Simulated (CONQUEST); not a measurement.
# Ti3InC: single point with PBEsol

Crystal: Ti3InC.

```
CELL_PARAMETERS angstrom
3.93195 0.00000 0.00000
0.00000 3.93195 0.00000
0.00000 0.00000 3.93195
ATOMIC_POSITIONS crystal
In 0.00000 0.00000 0.00000
Ti 0.50000 0.50000 0.00000
Ti 0.50000 0.00000 0.50000
Ti 0.00000 0.50000 0.50000
C 0.50000 0.50000 0.50000
```

The cell comes from a database or a generator and needn't be the stable form of this composition.

The cell isn't the ideal one: volume scaled by 0.8.

```json
{
  "Program": "CONQUEST 1.3",
  "Task": "single point",
  "Functional": "PBEsol",
  "Potentials or basis": "PseudoDojo NC PBEsol, SZ, grid cutoff 120 Ha",
  "k mesh": "5 × 5 × 5",
  "Occupations": "fermi-dirac, width 0.1 eV",
  "Spin": "no spin polarisation"
}
```

```json
{
  "Pressure": "55.4 GPa",
  "Band gap on the k mesh": "none (metal or under the smearing width)",
  "Mulliken charges": "In -1.30; Ti +0.76; C -0.99 e"
}
```

It took 29 s on 1 thread of AMD EPYC 9R45 96-Core Processor (Zen 5), with other jobs on the host, peak memory 0.67 GiB.

Caveat: the atomic basis is small; Mulliken charges move with the basis; the basis of atomic orbitals isn't converged, which shifts pressures, moduli and gaps.
